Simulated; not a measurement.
# Property card for Ti2SnC

All numbers below come from DFT r2SCAN, scalar-relativistic, plane waves, PAW.

Settings: cutoff 500 eV, Γ-centred mesh 12×12×4 on the computed 8-atom cell, Gaussian smearing of 0.10 eV; no spin polarisation.

The structure is relaxed at this level of theory with its symmetry kept. Whether it is the stable form of this composition wasn't checked.

Symmetry: P6_3/mmc, No. 194, hexagonal system. Conventional cell: a = 3.166 Å, b = 3.166 Å, c = 13.717 Å, α = 90.00°, β = 90.00°, γ = 120.00°. Ti (site symmetry 3m) has 3 C at 2.14 Å as nearest neighbours. Sn (site symmetry -6m2) has 6 Ti at 2.95 Å and 6 Sn at 3.17 Å as nearest neighbours. Around C (site symmetry -3m) lie 6 Ti at 2.14 Å.

| Property | Result |
| --- | --- |
| Volume per atom | 14.88 Å³ |
| Formation energy from the elements' standard states (uncorrected) | -0.806 eV/atom |
| Generalised Kohn–Sham band gap | none (metal) |
| Density of states at the Fermi level | 3.37 states/eV per cell |
| Löwdin character within 0.5 eV of the Fermi level | Ti 3d 84 %, Sn 5p 9 % |
| Bulk modulus | 145 GPa |
| Its pressure derivative | 4.8 |
| Bader charges (e) | Ti (4 in the cell) 1.50, Sn (2 in the cell) -0.88, C (2 in the cell) -2.11 |

Cost: 6 runs of about 22 core-minutes in all, on Arm Neoverse V1 (shared hosts).